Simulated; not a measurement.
# NaSnN: the band gap up the ladder of functionals

One table from this session's results is given with a row withheld; the runs are named, their logs left out.

The runs shown are made with an electronic-structure code. PAW datasets, plane waves. The values are computed, spin-unpolarised, and not measurements.

### The system as given

The cell was relaxed beforehand with r2SCAN.

The symmetry is P6_3mc (No. 186, hexagonal); conventional cell a = 3.331 Å, c = 10.881 Å, 17.43 Å³ an atom. Around Na lie 3 N at 2.49 Å; around Sn lie 3 N at 2.20 Å; around N lie 3 Sn at 2.20 Å and 3 Na at 2.49 Å.

The structure in full:

```
Na Sn N
1.0
     3.33143    0.00000    0.00000
    -1.66571    2.88510    0.00000
     0.00000    0.00000   10.88116
Na Sn N
2 2 2
Direct
  0.33333 0.66667 0.24445
  0.66667 0.33333 0.74445
  0.00000 0.00000 0.00113
  0.00000 0.00000 0.50113
  0.66667 0.33333 0.09906
  0.33333 0.66667 0.59906
```

Set-up of the first run:

input.yaml reads:

```yaml
crystal:
  lattice:
    - [3.3314295028, 0.0, 0.0]
    - [-1.6657147514, 2.8851025803, 0.0]
    - [0.0, 0.0, 10.8811597465]
  atoms:
    - { symbol: Na, position: [0.3333333333, 0.6666666667, 0.2444481345] }
    - { symbol: Na, position: [0.6666666667, 0.3333333333, 0.7444481345] }
    - { symbol: Sn, position: [0.0, 0.0, 0.0011302381] }
    - { symbol: Sn, position: [0.0, 0.0, 0.5011302381] }
    - { symbol: "N", position: [0.6666666667, 0.3333333333, 0.0990616274] }
    - { symbol: "N", position: [0.3333333333, 0.6666666667, 0.5990616274] }
kpoints:
  mp_grid: { grid: [12, 12, 2] }
  band_path:
    path:
      - [[0.0, 0.0, 0.0], [0.5, -4.361311748205e-17, 4.006681940098e-34], [0.3333333333333, 0.3333333333333, 2.671121293399e-34], [0.0, 0.0, 0.0], [-1.360908111599e-51, 6.804540557994e-52, 0.5], [0.5, -4.361311748205e-17, 0.5], [0.3333333333333, 0.3333333333333, 0.5], [-1.360908111599e-51, 6.804540557994e-52, 0.5]]
      - [[0.5, -4.361311748205e-17, 0.5], [0.5, -4.361311748205e-17, 4.006681940098e-34]]
      - [[0.3333333333333, 0.3333333333333, 0.5], [0.3333333333333, 0.3333333333333, 2.671121293399e-34]]
    npoints: 10
hamiltonian:
  xc: pbe
scf:
  occupations: { method: fermi_dirac, width: 0.02 }
  n_extra_bands: 5
output:
  forces: true
  stress: true
  eigenvalues: true
  write_density: true
  write_potential: true
  elf: true
  volumetric_format: npy
```

Launch:

```bash
dft run input.yaml --threads 2 --pin off --max-ram 29491MiB --backend cpu --events-out ev --progress --plain --runs-dir out
```

Among the steps run: Band structure with PBE; r2SCAN; HSE06 at the same geometry; PBE+SOC; PBE0 at the same geometry; Single point with LDA; One-shot GW from PBE; DDH-PBE0 at the same geometry; r2SCAN0 at the same geometry.

One table of the session follows, with a row left open; its other results are not shown here.

```
                     level  gap (eV)
                       PBE      1.05
                    r2SCAN      1.47
                     HSE06      1.72
                   PBE+SOC      1.03
                      PBE0      2.36
                       LDA      1.01
G0W0@PBE (312 empty bands)      1.57
                  DDH-PBE0         ?
                   r2SCAN0      2.67
```

**Question.** Estimate the row for DDH-PBE0.

As computed: gap (eV): 1.66. In the column «gap (eV)» it lies between G0W0@PBE (312 empty bands) (1.57) and HSE06 (1.72).

Meshes: PBE 12×12×2, r2SCAN 12×12×2, HSE06 6×6×2, PBE+SOC 12×12×2, PBE0 6×6×2, LDA 12×12×2, DDH-PBE0 6×6×2, r2SCAN0 6×6×2

Against G0W0@PBE, PBE is short by 0.52 eV, at 67 % of it, and r2SCAN 93 %. PBE0 lies 0.64 eV above HSE06, which differs from it by screening the long-range exchange. No extrapolation in bands, cutoff or mesh was made for G0W0.

To keep in mind: Warnings in the runs' records: stress exchange threshold loose, stress scf threshold loose.

Wall-clock times with 6 atoms in the input, where recorded: LDA single point, 7.8 s; PBE band structure, 13 s; r2SCAN single point, 16 s. They ran on 2 threads (processor not recorded). The times give a sense of scale, and aren't a controlled comparison. The program was a development build.
